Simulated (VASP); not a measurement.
# AlPt (P2_13) in VASP: a series of runs, part 2 of 2

VASP 6.6.1.

## (4) Relaxation of the volume alone, PBE

Input file INCAR:

```
SYSTEM = AlPt
PREC = Accurate
ENCUT = 600
EDIFF = 1E-6
ISMEAR = 0
SIGMA = 0.02
LREAL = .False.
LASPH = .True.
NELM = 60
ALGO = Normal
ISIF = 7
LWAVE = .False.
LCHARG = .False.
GGA = PE
IBRION = 2
NSW = 40
EDIFFG = -0.01
PSTRESS = 0
AMIX = 0.2
```

Input file KPOINTS:

```
Automatic mesh
0
Gamma
  5 5 5
  0 0 0
```

Input file POSCAR:

```
AlPt
1.0
    4.8789320700      0.0000000000      0.0000000000
    0.0000000000      4.8789320700      0.0000000000
    0.0000000000      0.0000000000      4.8789320700
Pt Al
4 4
Direct
    0.8449369400      0.6550630600      0.3449369400
    0.6550630600      0.3449369400      0.8449369400
    0.3449369400      0.8449369400      0.6550630600
    0.1550630600      0.1550630600      0.1550630600
    0.1559679000      0.3440321000      0.6559679000
    0.3440321000      0.6559679000      0.1559679000
    0.6559679000      0.1559679000      0.3440321000
    0.8440321000      0.8440321000      0.8440321000
```

Potentials or basis: VASP PAW PBE potentials, release 64 (Pt, Al).

Started as:

```
$ cat potpaw_PBE.64/Pt/POTCAR potpaw_PBE.64/Al/POTCAR > POTCAR
$ mpirun -np 1 vasp_std > vasp.out
```

OUTCAR:

```text
SYSTEM = AlPt
   PREC = Accurate
   ENCUT = 600
   EDIFF = 1E-6
   ISMEAR = 0
   LREAL = .False.
   LASPH = .True.
   NELM = 60
   ISIF = 7
   GGA = PE
   IBRION = 2
   NSW = 40
   EDIFFG = -0.01
   PSTRESS = 0
   AMIX = 0.2

 ion  position               nearest neighbor table
   1  0.845  0.655  0.345-   6 2.60   7 2.60   8 2.60   7 2.61   8 2.61   6 2.61   5 2.63   2 3.02
                             2 3.02   3 3.02   4 3.02   3 3.02   4 3.02
   2  0.655  0.345  0.845-   5 2.60   7 2.60   8 2.60   5 2.61   7 2.61   8 2.61   6 2.63   1 3.02
                             1 3.02   3 3.02   3 3.02   4 3.02   4 3.02
   3  0.345  0.845  0.655-   5 2.60   6 2.60   8 2.60   6 2.61   5 2.61   8 2.61   7 2.63   1 3.02
                             4 3.02   2 3.02   2 3.02   1 3.02   4 3.02
   4  0.155  0.155  0.155-   5 2.60   6 2.60   7 2.60   7 2.61   6 2.61   5 2.61   8 2.63   2 3.02
                             3 3.02   1 3.02   3 3.02   1 3.02   2 3.02
   5  0.156  0.344  0.656-   2 2.60   3 2.60   4 2.60   3 2.61   4 2.61   2 2.61   1 2.63   8 3.02
                             6 3.02   6 3.02   8 3.02   7 3.02   7 3.02
   6  0.344  0.656  0.156-   1 2.60   3 2.60   4 2.60   1 2.61   3 2.61   4 2.61   2 2.63   8 3.02
                             5 3.02   5 3.02   7 3.02   7 3.02   8 3.02
   7  0.656  0.156  0.344-   1 2.60   2 2.60   4 2.60   2 2.61   1 2.61   4 2.61   3 2.63   8 3.02
                             8 3.02   5 3.02   6 3.02   6 3.02   5 3.02
   8  0.844  0.844  0.844-   1 2.60   2 2.60   3 2.60   3 2.61   2 2.61   1 2.61   4 2.63   5 3.02
                             6 3.02   7 3.02   7 3.02   5 3.02   6 3.02

  LATTYP: Found a simple cubic cell.
 ALAT       =     4.8789320700

  Lattice vectors:

 A1 = (   4.8789320700,   0.0000000000,   0.0000000000)
 A2 = (   0.0000000000,   4.8789320700,   0.0000000000)
 A3 = (   0.0000000000,   0.0000000000,   4.8789320700)

Analysis of symmetry for initial positions (statically):
=====================================================================
 Subroutine PRICEL returns:
 Original cell was already a primitive cell.

 Routine SETGRP: Setting up the symmetry group for a
 simple cubic supercell.

 Subroutine GETGRP returns: Found 12 space group operations
 (whereof  3 operations were pure point group operations)
 out of a pool of 48 trial point group operations.

The static configuration has the point symmetry C_3 .
 The point group associated with its full space group is T   .

[... 144 lines left out ...]
 Gauss-broadening in eV      SIGMA  =   0.02
  energy-cutoff  :      600.00
  volume of cell :      116.14
 maximum number of plane-waves:      3887
 NGX is ok and might be reduce to    40
   NGX = 19   NGY = 19   NGZ = 19

--------------------------------------- Ionic step        1  -------------------------------------------

 number of electron      52.0000008 magnetization

 Free energy of the ion-electron system (eV)
  ---------------------------------------------------
  ext. energy  EPLUGINS =         0.00000000
  ---------------------------------------------------
  free energy    TOTEN  =       -47.65813058 eV

  energy without entropy =      -47.65726771  energy(sigma->0) =      -47.65769915

------------------------ aborting loop because EDIFF is reached ----------------------------------------

  FORCE on cell =-STRESS in cart. coord.  units (eV):
  Direction    XX          YY          ZZ          XY          YZ          ZX
  --------------------------------------------------------------------------------------
  -------------------------------------------------------------------------------------
  Total        3.1520895      3.1520895      3.1520895      0.0000000     -0.0000000      0.0000000
  in kB       43.4845334     43.4845334     43.4845334      0.0000000     -0.0000000      0.0000000
  external PRESSURE =      43.4845334 kB  Pullay stress =       0.0000000 kB
[... 29 lines left out ...]
--------------------------------------- Ionic step        2  -------------------------------------------

 number of electron      51.9999996 magnetization

 E-fermi :   9.7551     XC(G=0): -11.8836

 val. band max:        9.5739056049   @ k =   0.2000   0.2000   0.0000
 cond. band min:       9.7630038629   @ k =   0.4000   0.4000   0.4000
 fundamental gap:      0.1890982580
 Fermi energy:         9.7551449777

 k-point     1 :       0.0000    0.0000    0.0000
  band No.  band energies     occupation
      1      -1.0302      2.00000
      2       3.1401      2.00000
      3       3.1401      2.00000
      4       3.1401      2.00000
      5       4.6020      2.00000
      6       4.6020      2.00000
[... 404 lines left out ...]
--------------------------------------- Ionic step        3  -------------------------------------------

 number of electron      52.0000005 magnetization

 Free energy of the ion-electron system (eV)
  ---------------------------------------------------
  ext. energy  EPLUGINS =         0.00000000
  ---------------------------------------------------
  free energy    TOTEN  =       -47.69243807 eV

  energy without entropy =      -47.69155738  energy(sigma->0) =      -47.69199772

 E-fermi :  10.2586     XC(G=0): -12.0530

 val. band max:       10.0707310714   @ k =   0.2000   0.2000   0.2000
 cond. band min:      10.2683059905   @ k =   0.4000   0.4000   0.0000
 fundamental gap:      0.1975749191
 Fermi energy:        10.2586373059

 k-point     1 :       0.0000    0.0000    0.0000
  band No.  band energies     occupation
      1      -0.8243      2.00000
      2       3.4205      2.00000
      3       3.4205      2.00000
      4       3.4205      2.00000
      5       4.8926      2.00000
      6       4.8926      2.00000
[... 398 lines left out ...]
  FREE ENERGIE OF THE ION-ELECTRON SYSTEM (eV)
  ---------------------------------------------------
  free  energy   TOTEN  =       -47.6924380663 eV

  energy  without entropy=      -47.6915573826  energy(sigma->0) =      -47.69199772

 reached required accuracy - stopping structural energy minimisation
```

It took 4.5 min on 1 thread of AMD EPYC, shared host; peak memory 0.23 GiB.

Results:

| Item | Value |
| --- | --- |
| Free energy | -47.6924 eV |
| Relaxed volume | 14.84 Å³/atom |
| Relaxed cell | a = 4.915 Å, b = 4.915 Å, c = 4.915 Å, α = 90.00°, β = 90.00°, γ = 90.00° |
| Space group after relaxing (to 0.05 Å) | P2_13 (No. 198) |
| Energy gained by relaxing | 4.3 meV/atom |
| Ionic steps | 3 |
| Pressure after relaxing | 0.0 GPa |
| Largest force after relaxing | 0.009 eV/Å |
| Band gap on the k mesh | none (metal or under the smearing width) |

Forces in eV/Å, atoms in the order of the input:
```
Pt   0.005 -0.005  0.005
Pt  -0.005  0.005  0.005
Pt   0.005  0.005 -0.005
Pt  -0.005 -0.005 -0.005
Al  -0.003  0.003 -0.003
Al   0.003 -0.003 -0.003
Al  -0.003 -0.003  0.003
Al   0.003  0.003  0.003
```

Step by step:
```tsv
step	energy change (eV)	largest force (eV/Å)	pressure (GPa)	volume (Å³)
1	0.0000	0.0258	4.35	116.14
2	0.0446	0.0220	-5.88	122.89
3	-0.0343	0.0087	-0.03	118.75
```

Final structure:
```cif
data_structure
_symmetry_space_group_name_H-M 'P 1'
_symmetry_Int_Tables_number 1
_cell_length_a 4.9153
_cell_length_b 4.9153
_cell_length_c 4.9153
_cell_angle_alpha 90.000
_cell_angle_beta 90.000
_cell_angle_gamma 90.000
_cell_volume 118.75
loop_
_atom_site_label
_atom_site_type_symbol
_atom_site_fract_x
_atom_site_fract_y
_atom_site_fract_z
_atom_site_occupancy
Pt1 Pt 0.84494 0.65506 0.34494 1
Pt2 Pt 0.65506 0.34494 0.84494 1
Pt3 Pt 0.34494 0.84494 0.65506 1
Pt4 Pt 0.15506 0.15506 0.15506 1
Al1 Al 0.15597 0.34403 0.65597 1
Al2 Al 0.34403 0.65597 0.15597 1
Al3 Al 0.65597 0.15597 0.34403 1
Al4 Al 0.84403 0.84403 0.84403 1
```

Spin-orbit coupling is left out, which matters for the levels of Pt.

## (5) Relaxation of cell and atoms, PBE, target pressure 2 GPa, at which the enthalpy is minimised

Input file INCAR:

```
SYSTEM = AlPt
  ALGO = Normal
  EDIFF = 1E-6
  EDIFFG = -0.01
  ENCUT = 600
  GGA = PE
  IBRION = 2
  ISIF = 3
  ISMEAR = -1
  LASPH = .TRUE.
  LCHARG = .FALSE.
  LREAL = .FALSE.
  LWAVE = .FALSE.
  NELM = 60
  NSW = 40
  PREC = Accurate
  PSTRESS = 20
  SIGMA = 0.05
```

Input file KPOINTS:

```
k-points
0
G
  5 5 5
  0 0 0
```

POSCAR is that of step 4.

Started as:

```
$ cat potpaw_PBE.64/Pt/POTCAR potpaw_PBE.64/Al/POTCAR > POTCAR
$ mpirun -np 1 vasp_std > vasp.out
```

Run time: 4.8 min. Hardware: 1 thread of AMD EPYC, shared host; peak memory 0.23 GiB.

It converged, with:

* Free energy: -47.6918 eV
* Relaxed volume: 14.69 Å³/atom
* Relaxed cell: a = 4.899 Å, b = 4.899 Å, c = 4.899 Å, α = 90.00°, β = 90.00°, γ = 90.00°
* Space group after relaxing (to 0.05 Å): P2_13 (No. 198)
* Energy change on relaxing (the enthalpy is what falls): -3.4 meV/atom
* Ionic steps: 4
* Pressure after relaxing: 2.0 GPa
* Largest force after relaxing: 0.010 eV/Å
* Band gap on the k mesh: none (metal or under the smearing width)

Forces on the atoms (eV/Å):
```
Pt   0.004 -0.004  0.004
Pt  -0.004  0.004  0.004
Pt   0.004  0.004 -0.004
Pt  -0.004 -0.004 -0.004
Al  -0.006  0.006 -0.006
Al   0.006 -0.006 -0.006
Al  -0.006 -0.006  0.006
Al   0.006  0.006  0.006
```

The path:
| step | energy change (eV) | largest force (eV/Å) | pressure (GPa) | volume (Å³) |
| --- | --- | --- | --- | --- |
| 1 | 0.0000 | 0.0250 | 4.37 | 116.14 |
| 2 | -0.0296 | 0.0126 | -1.58 | 119.78 |
| 3 | -0.0273 | 0.0102 | 2.00 | 117.52 |
| 4 | -0.0276 | 0.0099 | 1.95 | 117.55 |

Final structure:
```
CELL_PARAMETERS angstrom
4.89856 0.00000 0.00000
0.00000 4.89856 0.00000
0.00000 0.00000 4.89856
ATOMIC_POSITIONS crystal
Pt 0.84496 0.65504 0.34496
Pt 0.65504 0.34496 0.84496
Pt 0.34496 0.84496 0.65504
Pt 0.15504 0.15504 0.15504
Al 0.15591 0.34409 0.65591
Al 0.34409 0.65591 0.15591
Al 0.65591 0.15591 0.34409
Al 0.84409 0.84409 0.84409
```

Levels at points of the mesh, in eV from the Fermi level:
```tsv
k point	band 23	band 24	band 25	band 26	band 27	band 28	band 29	band 30
(0.00, 0.00, 0.00)	-1.75	-1.75	-0.26	-0.26	-0.26	4.10	4.10	4.10
```

Caveat: the cell is relaxed towards a set pressure, so the enthalpy falls and the energy may rise.

## (6) Overview

| task | level | U | cell | cutoff (eV) | smearing | target pressure | other keys | gap on the mesh (eV) | pressure (GPa) | relaxed volume (Å³/atom) | largest force (eV/Å) |
| --- | --- | --- | --- | --- | --- | --- | --- | --- | --- | --- | --- |
| single point | PBEsol+U | Pt d U = 8 eV | as given | 520 | fermi-dirac 0.05 eV | - | - | none | -14.9 | - | 0.15 |
| relaxation of cell and atoms | PBE | - | relaxed | 600 | fermi-dirac 0.05 eV | - | - | none | 0.0 | 14.85 | 0.01 |
| relaxation of the volume alone | PBE | - | relaxed | 600 | gaussian 0.02 eV | - | ISIF = 7; ISMEAR = 0; SIGMA = 0.02; AMIX = 0.2 | none | 0.0 | 14.84 | 0.01 |
| relaxation of cell and atoms | PBE | - | relaxed to 2 GPa | 600 | fermi-dirac 0.05 eV | 2 GPa | - | none | 2.0 | - | 0.01 |

Alike in all rows: potentials or basis VASP PAW PBE potentials, release 64 (Pt, Al); no spin polarisation; k mesh 5 × 5 × 5.

Caveats: the PAW data sets were made with another functional, which shifts forces and pressure a little (some runs); U without spin polarisation on a metal has little footing (some runs); the U is typed as a test and isn't derived for this compound (some runs); the cell is relaxed towards a set pressure, so the enthalpy falls and the energy may rise (some runs).

Absolute energies hang on the potentials; compare differences alone.
